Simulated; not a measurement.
**CdSe with Au replacing Cd: field gradients at two levels of theory**

Cell: a supercell of CdSe (wurtzite type, P6_3mc) built from a structure deposited in the COD, with the ions relaxed around the defect (PBE).

```cif
data_structure
_symmetry_space_group_name_H-M 'P 1'
_symmetry_Int_Tables_number 1
_cell_length_a 8.6000
_cell_length_b 8.6000
_cell_length_c 14.0400
_cell_angle_alpha 90.000
_cell_angle_beta 90.000
_cell_angle_gamma 120.000
_cell_volume 899.28
loop_
_atom_site_label
_atom_site_type_symbol
_atom_site_fract_x
_atom_site_fract_y
_atom_site_fract_z
_atom_site_occupancy
Au1 Au 0.16667 0.33333 0.00318 1
Cd2 Cd 0.16667 0.33333 0.50225 1
Cd3 Cd 0.16616 0.83308 0.00261 1
Cd4 Cd 0.16664 0.83332 0.50215 1
Cd5 Cd 0.66692 0.33384 0.00261 1
Cd6 Cd 0.66668 0.33336 0.50215 1
Cd7 Cd 0.66692 0.83308 0.00261 1
Cd8 Cd 0.66668 0.83332 0.50215 1
Cd9 Cd 0.33286 0.16714 0.25277 1
Cd10 Cd 0.33296 0.16704 0.75266 1
Cd11 Cd 0.33286 0.66572 0.25277 1
Cd12 Cd 0.33296 0.66593 0.75266 1
Cd13 Cd 0.83428 0.16714 0.25277 1
Cd14 Cd 0.83407 0.16704 0.75266 1
Cd15 Cd 0.83333 0.66667 0.25270 1
Cd16 Cd 0.83333 0.66667 0.75060 1
Se17 Se 0.16667 0.33333 0.18559 1
Se18 Se 0.16667 0.33333 0.69019 1
Se19 Se 0.16681 0.83341 0.18956 1
Se20 Se 0.16773 0.83386 0.69072 1
Se21 Se 0.66659 0.33319 0.18956 1
Se22 Se 0.66614 0.33227 0.69072 1
Se23 Se 0.66659 0.83341 0.18956 1
Se24 Se 0.66614 0.83386 0.69072 1
Se25 Se 0.33321 0.16679 0.43991 1
Se26 Se 0.32887 0.17113 0.94163 1
Se27 Se 0.33321 0.66642 0.43991 1
Se28 Se 0.32887 0.65774 0.94163 1
Se29 Se 0.83358 0.16679 0.43991 1
Se30 Se 0.84226 0.17113 0.94163 1
Se31 Se 0.83333 0.66667 0.44033 1
Se32 Se 0.83333 0.66667 0.93910 1
```

Sites (sets of like atoms) are named by element and the number of their first atom in this list.

First run. All values are calculated (DFT, PBE, plane waves and PAW, scalar-relativistic, 420 eV cutoff, Γ-centred 3×3×2 k-points, Fermi–Dirac smearing 0.01 eV, cell charge +1), not measured.

```tsv
site	atom	V_zz (10²¹ V/m²)	η
Au	1	-11.77	0.00
Cd3	3	-2.21	0.57
Cd4	4	0.77	0.45
Cd9	9	1.23	0.94
Cd10	10	1.25	0.12
Cd15	15	-0.43	0.00
Cd16	16	1.14	0.00
Se17	17	2.53	0.00
Se18	18	-0.66	0.00
Se19	19	-1.31	0.86
Se20	20	-1.08	0.17
Se25	25	1.89	0.33
Se26	26	13.26	0.47
Se32	32	-2.49	0.00
```

Second run. The same atoms and settings, except that the functional is r2SCAN and the cutoff is 500 eV.

(1) What does the second run give?

Answers

(1) 

```
site  atom    V_zz     η  change of V_zz
  Au     1  -13.25  0.00           -1.48
 Cd3     3   -2.38  0.53           -0.17
 Cd4     4    0.84  0.42           +0.07
 Cd9     9    1.34  0.94           +0.11
Cd10    10    1.42  0.11           +0.17
Cd15    15   -0.48  0.00           -0.05
Cd16    16    1.26  0.00           +0.12
Se17    17    2.75  0.00           +0.22
Se18    18   -0.82  0.00           -0.16
Se19    19   -1.36  0.91           -0.05
Se20    20   -1.12  0.25           -0.04
Se25    25    1.91  0.33           +0.02
Se26    26   14.83  0.44           +1.57
Se32    32   -2.59  0.00           -0.10
```

The largest change of V_zz is on Se26, from 13.26 to 14.83. In per cent, |V_zz| changes by +13 on Au, +8 on Cd, +4 to +12 on Se (all sites that start above 2). The table leaves out 2 of the 16 sites, with |V_zz| up to 1.46; their tensors move by 0.05 at most along any direction. The statements above cover all sites.

The run isn't spin-polarised, and a state with spin may lie lower. The defect repeats with the cell of 32 atoms, so it feels its images: sites between two images don't show the values beside a lone defect, and zeros or small values of η there can come from the images' arrangement. Cd and Se carry a gradient in the pure host already, so the values there aren't the defect's effect alone. The relaxation keeps the site symmetry 3m of the start, so the impurity can move only along its axis; a distortion that would localise the partly filled state isn't explored. A uniform background compensates the cell's charge. The defect cell has no gap above 0.1 eV on its mesh, so the values can hang on the smearing and the k-mesh. Spin–orbit coupling is left out, which by the program's warning shifts gradients at and beside heavy atoms such as Au by some per cent, and by up to a factor of two.
For the second run: With these PAW files V_zz is typically within 2 to 3 % of all-electron values, but misses above 10 % occur on Au.

Of two timed runs behind this (inputs of 32 atoms), the shorter needed 4.3 min of wall time and the longer 8.4 min, on 4 threads of Arm Neoverse V1. Launch command: `dft run input.yaml --threads 4 --pin off --max-ram 8192MiB --backend cpu --events-out ev --progress --plain --runs-dir out`. The machines were shared, so the times are rough. The program was a development build.
